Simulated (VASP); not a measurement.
A calculation with VASP 6.6.1 of BaPbO3 (ASE script, structure from a P1 CIF):

File run.py:

```python
from ase.calculators.vasp import Vasp
from ase.dft.bandgap import bandgap
from ase.io import read

atoms = read('BaPbO3.cif')
calc = Vasp(
    directory='calc',
    xc='lda',
    pp='LDA',
    setups='gw',
    prec='Accurate',
    encut=550,
    ediff=1e-07,
    ismear=0,
    sigma=0.02,
    lreal=False,
    lasph=True,
    nelm=100,
    algo='Fast',
    isif=2,
    lwave=False,
    lcharg=False,
    kpts=[6, 6, 6],
    gamma=True,
)
atoms.calc = calc

print('energy (eV):', atoms.get_potential_energy())
print('free energy (eV):', atoms.get_potential_energy(force_consistent=True))
print('forces (eV/A):')
print(atoms.get_forces())
print('stress (eV/A^3, Voigt):', atoms.get_stress())
print('Fermi level (eV):', calc.get_fermi_level())
gap, top, bottom = bandgap(calc)
print('band gap (eV):', gap, 'from (spin, k, band)', top, 'to', bottom)
```

Contents of BaPbO3.cif:

```cif
data_BaPbO3
_cell_length_a 4.36222100
_cell_length_b 4.36222100
_cell_length_c 4.36222100
_cell_angle_alpha 90.00000000
_cell_angle_beta 90.00000000
_cell_angle_gamma 90.00000000
_space_group_name_H-M_alt 'P1'
_space_group_name_Hall 'P 1'
_space_group_IT_number 1
loop_
_space_group_symop_operation_xyz
'x,y,z'
loop_
_atom_site_label
_atom_site_type_symbol
_atom_site_symmetry_multiplicity
_atom_site_Wyckoff_symbol
_atom_site_fract_x
_atom_site_fract_y
_atom_site_fract_z
_atom_site_occupancy
Pb1 Pb 1 a 0.0000000000 0.0000000000 0.0000000000 1
Ba1 Ba 1 a 0.5000000000 0.5000000000 0.5000000000 1
O1 O 1 a 0.5000000000 0.0000000000 0.0000000000 1
O2 O 1 a 0.0000000000 0.0000000000 0.5000000000 1
O3 O 1 a 0.0000000000 0.5000000000 0.0000000000 1
```

Potentials or basis: VASP PAW LDA potentials, release 64 (Pb_d_GW, Ba_sv_GW, O_GW).

The run is started by

```sh
$ python run.py
```

The cell comes from a database or a generator and needn't be the stable form of this composition.

Write the same calculation in another form: native input, structure from a POSCAR.

As run:

Contents of INCAR:

```
SYSTEM = BaPbO3
ALGO = Fast
EDIFF = 1E-6
ENCUT = 550
ISIF = 2
ISMEAR = 0
LASPH = .True.
LCHARG = .False.
LREAL = .False.
LWAVE = .False.
NBANDS = 30
NELM = 80
PREC = Accurate
SIGMA = 0.02
```

File KPOINTS:

```
k-points
0
Gamma
  6 6 6
  0 0 0
```

Contents of POSCAR:

```
BaPbO3
1.0
    4.3622210000      0.0000000000      0.0000000000
    0.0000000000      4.3622210000      0.0000000000
    0.0000000000      0.0000000000      4.3622210000
Pb Ba O
1 1 3
Cartesian
    0.0000000000      0.0000000000      0.0000000000
    2.1811105000      2.1811105000      2.1811105000
    2.1811105000      0.0000000000      0.0000000000
    0.0000000000      0.0000000000      2.1811105000
    0.0000000000      2.1811105000      0.0000000000
```

Potentials or basis: VASP PAW LDA potentials, release 64 (Pb_d_GW, Ba_sv_GW, O_GW).

Command:

```sh
$ cat potpaw_LDA.64/Pb_d_GW/POTCAR potpaw_LDA.64/Ba_sv_GW/POTCAR potpaw_LDA.64/O_GW/POTCAR > POTCAR
$ mpirun -np 1 vasp_std > vasp.out
```

Both were run:

|  | ASE script, structure from a P1 CIF | native input, structure from a POSCAR |
| --- | --- | --- |
| Pressure | -8.9 GPa | -8.9 GPa |
| Band gap on the k mesh | none (metal or under the smearing width) | none (metal or under the smearing width) |

Keys that steer only the numerical path or the files written may differ.

Run times: of two timed runs behind this (LDA single point; inputs of 5 atoms), the shorter needed 78 s of wall time and the longer 1.7 min, on one MPI rank of Intel Xeon Platinum 8488C (Sapphire Rapids). The hosts were shared with other jobs, which can slow a run.
